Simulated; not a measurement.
**Sn4As3 (R-3m): equation of state**

The task here is to estimate one member of a computed series from the others.

Method: DFT PBE, scalar-relativistic, plane waves, PAW.

## The starting structure

The structure is trigonal, space group R-3m (No. 166). The conventional cell has a = 4.148 Å, b = 4.148 Å, c = 36.789 Å, α = 90.00°, β = 90.00°, γ = 120.00°. Around Sn (site symmetry 3m) lie 3 As at 2.79 Å. Sn (site symmetry 3m) has 6 As at 2.89 to 3.07 Å as nearest neighbours. Around As (site symmetry -3m) lie 6 Sn at 2.89 Å. As (site symmetry 3m) is surrounded by 6 Sn at 2.79 to 3.07 Å.

Structure file:

```
CELL_PARAMETERS angstrom
2.07419 1.19753 12.26285
-2.07419 1.19753 12.26285
0.00000 -2.39507 12.26285
ATOMIC_POSITIONS crystal
Sn 0.86484 0.86484 0.86484
Sn 0.13516 0.13516 0.13516
Sn 0.71086 0.71086 0.71086
Sn 0.28914 0.28914 0.28914
As 0.00000 0.00000 0.00000
As 0.57024 0.57024 0.57024
As 0.42976 0.42976 0.42976
```

An earlier run at PBE left this cell at 26.108 Å³/atom and 0.02 GPa (10×10×10 mesh).

Volume factors to run: 0.980, 1.020, 0.960, 1.040.

The first run:

The input, input.yaml:

```yaml
crystal:
  lattice:
    - [2.0602665039, 1.1894954206, 12.1805443514]
    - [-2.0602665039, 1.1894954206, 12.1805443514]
    - [0.0, -2.3789908412, 12.1805443514]
  atoms:
    - { symbol: Sn, position: [0.8648425789, 0.8648425789, 0.8648425789] }
    - { symbol: Sn, position: [0.1351574211, 0.1351574211, 0.1351574211] }
    - { symbol: Sn, position: [0.7108648953, 0.7108648953, 0.7108648953] }
    - { symbol: Sn, position: [0.2891351047, 0.2891351047, 0.2891351047] }
    - { symbol: As, position: [0.0, 0.0, 0.0] }
    - { symbol: As, position: [0.5702377383, 0.5702377383, 0.5702377383] }
    - { symbol: As, position: [0.4297622617, 0.4297622617, 0.4297622617] }
basis:
  ecutwfc: 420
  ecutrho_ratio: 4
kpoints:
  mp_grid: { grid: [10, 10, 10] }
hamiltonian:
  xc: pbe
scf:
  occupations: { method: gaussian, width: 0.05 }
output:
  forces: true
  stress: true
  eigenvalues: true
relax:
  f_tol: 0.01
  max_steps: 40
  cell: { stress_tol: 0.1, fix: [volume] }
```

Run with:

```
$ dft run input.yaml --threads 2 --pin off --max-ram 5120MiB --backend cpu --events-out ev --progress --plain --runs-dir out
```

Among the steps run: Scaling the volume by 0.980; At 1.020 of the relaxed volume; At 0.960 of the relaxed volume; At 1.040 of the relaxed volume.

One table of the session follows, with a row left open; its other results are not shown here.

It belongs to the step «The fit». 

| volume (Å³/atom) | energy (meV/atom) | pressure (GPa) |
| --- | --- | --- |
| 25.064 | 6.31 | 2.06 |
| 25.586 | 1.48 | 0.96 |
| 26.108 | 0.00 | 0.02 |
| 26.631 | ? | ? |
| 27.153 | 5.04 | -1.48 |

**Question.** Estimate the row for volume (Å³/atom) = 26.631.

Worked estimate for «energy (meV/atom)». A straight line through the neighbours (26.108, 0.00) and (27.153, 5.04) gives 0.00 + (5.04 − 0.00) × (26.631 − 26.108) / (27.153 − 26.108) = 2.52; a parabola fitted to 3 rows on both sides gives 1.19.

As computed: energy (meV/atom): 1.31; pressure (GPa): -0.78. In «energy (meV/atom)» the line misses by +1.21 and the parabola by -0.12.

Wall time of the runs with 7 atoms in the input, where recorded: PBE fixed-volume relaxation (4 runs), 1.8 to 1.9 min each; PBE single point, 2.5 min. They ran on 2 threads of Intel Xeon Platinum 8375C (Ice Lake). Each time covers all that its run computed. The hosts were shared, and the program was a development build.
